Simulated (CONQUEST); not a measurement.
The system is C.

```
CELL_PARAMETERS angstrom
2.52207 0.00000 0.00000
0.00000 2.52207 0.00000
0.00000 0.00000 3.56674
ATOMIC_POSITIONS crystal
C 0.00000 0.50000 0.25000
C 0.50000 0.00000 0.75000
C 0.00000 0.00000 0.50000
C 0.50000 0.50000 0.00000
```

This isn't the form of C at room conditions, which is graphite.

- Program: CONQUEST 1.3
- Task: single point
- Functional: PBE
- Potentials or basis: PseudoDojo NC PBE, DZP, grid cutoff 120 Ha
- k mesh: 8 × 8 × 6
- Occupations: fermi-dirac, width 0.05 eV
- Spin: no spin polarisation

On this cell: pressure 7.7 GPa; largest force zero by symmetry; band gap on the k mesh 4.28 eV.

The same run follows on a disturbed copy (atoms moved at random, drawn with an rms of 0.05 Å):

```
C
1.0
     2.52207    0.00000    0.00000
     0.00000    2.52207    0.00000
     0.00000    0.00000    3.56674
C
4
Direct
  0.00458 0.49736 0.25042
  0.50458 0.99736 0.75042
  0.48754 0.49534 0.99394
  0.98754 0.99534 0.49394
```

Task: What changes?

Result: The energy moves by +22.2 meV/atom; pressure 8.2 GPa; largest force 1.751 eV/Å; band gap on the k mesh 3.36 eV.

Forces on the atoms (eV/Å):
```
C   -1.550 -0.213 -0.785
C   -1.550 -0.213 -0.785
C    1.550  0.212  0.786
C    1.550  0.212  0.786
```

Caveats: the basis of atomic orbitals isn't converged, which shifts pressures, moduli and gaps; the box holds several primitive cells, so bands are folded and the points are those of the box's own zone (some runs); the run breaks the cell's symmetry a little (some runs).

A k mesh can miss the band edges.

Run times: two timed runs behind this (PBE single point) needed 52 s of wall time each, on one thread of AMD EPYC 9R45 (Zen 5). Launch command: `Conquest`. The hosts were shared with other jobs, which can slow a run.
